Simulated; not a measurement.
**How AlTlF4 converges under different mixers and occupations**

We look at AlTlF4: an experimental structure (space group I4/mcm), with 12 atoms per cell. Sizeable forces remain on the atoms, so the positions aren't those of the computed minimum. Source: COD entry 1000407; it may be a high-temperature, high-pressure or metastable form.

```yaml
crystal:
  lattice:
    - [-2.57090, 2.57090, 6.40350]
    - [2.57090, -2.57090, 6.40350]
    - [2.57090, 2.57090, -6.40350]
  atoms:
    - { symbol: Tl, position: [0.75000, 0.25000, 0.50000] }
    - { symbol: Tl, position: [0.25000, 0.75000, 0.50000] }
    - { symbol: Al, position: [0.00000, 0.00000, 0.00000] }
    - { symbol: Al, position: [0.50000, 0.50000, 0.00000] }
    - { symbol: F, position: [0.22370, 0.27630, 0.50000] }
    - { symbol: F, position: [0.27630, 0.77630, 0.05260] }
    - { symbol: F, position: [0.77630, 0.72370, 0.50000] }
    - { symbol: F, position: [0.72370, 0.22370, 0.94740] }
    - { symbol: F, position: [0.13710, 0.13710, 0.00000] }
    - { symbol: F, position: [0.36290, 0.36290, 0.00000] }
    - { symbol: F, position: [0.86290, 0.86290, 0.00000] }
    - { symbol: F, position: [0.63710, 0.63710, 0.00000] }
```

Atoms are numbered from 1 in the order listed.

Level of theory: DFT, PBE, PAW, plane waves, scalar-relativistic.

```yaml
Plane-wave_cutoff: 420 eV
k-point_mesh: 4×4×5 (Γ-centred)
Occupations: Gaussian smearing, 0.03 eV
Spin: off
```

The starting density is a sum of atomic densities corrected by a trained network, so it is already close to self-consistency.

Gaps of semilocal functionals run low against measured ones.

The mesh has less symmetry than the lattice, which lowers the symmetry of the run.

Command:
```sh
dft run input.yaml --threads 2 --pin off --max-ram 5120MiB --backend cpu --events-out ev --progress --plain --runs-dir out
```

Machine: 2 threads of Intel(R) Xeon(R) 6975P-C (Granite Rapids), with other jobs on the host.

Each row changes the named settings. The search for lower states is off throughout, and rows that name a mixer don't switch to direct minimisation unless they say so. “A, then B” is a new run with the settings A changed by B. Counts include iterations that the program adds to test a close or to solve more bands, and some failed runs stop two short of their limit.

```tsv
settings	iteration limit	outcome	wall time (s)	result against the default run
default SCF settings	default	converged in 7 iterations	4.7	reference
linear mixing, β 0.3, no preconditioner	70	converged in 12 iterations	4.9	the same free energy
fixed occupations	70	converged in 7 iterations	5	free energy unchanged, zero-width estimate unchanged
Fermi–Dirac smearing, width 2.0 eV	70	converged in 7 iterations	10	free energy shifted by -808 meV/atom, zero-width estimate shifted by +432 meV/atom, so these numbers say nothing of the material, forces change by up to 0.252 eV/Å, pressure 13.9 GPa against 4.2
Fermi–Dirac width 0.001 eV, no switch to direct minimisation	70	converged in 7 iterations	4.5	free energy unchanged, zero-width estimate unchanged
cutoff in an unknown unit	default	input refused	0.02	YAML parse error: error: line 23 column 12: unknown unit factor `ev/atom` [...]
Broyden, β 0.3, history 3, no preconditioner	70	converged in 6 iterations	4.6	the same free energy
cutoff 120 eV	70	converged in 10 iterations	1.2	free energy shifted by +51321 meV/atom, so these numbers say nothing of the material, forces change by up to 3.090 eV/Å, pressure -5.1 GPa against 4.2
one k-point (Gamma), no switch to direct minimisation	70	converged in 8 iterations	0.75	free energy shifted by +32.6 meV/atom, forces change by up to 0.569 eV/Å, pressure 4.9 GPa against 4.2
```

With the default settings (MSR1 mixing, preconditioner Resta) the run converges, with a gap of 4.23 eV on the k-mesh. At the default threshold and band count the same state takes 6 iterations at best (“Broyden, β 0.3, history 3, no preconditioner”) and 12 at worst (“linear mixing, β 0.3, no preconditioner”). 1 of 9 runs gave no result.
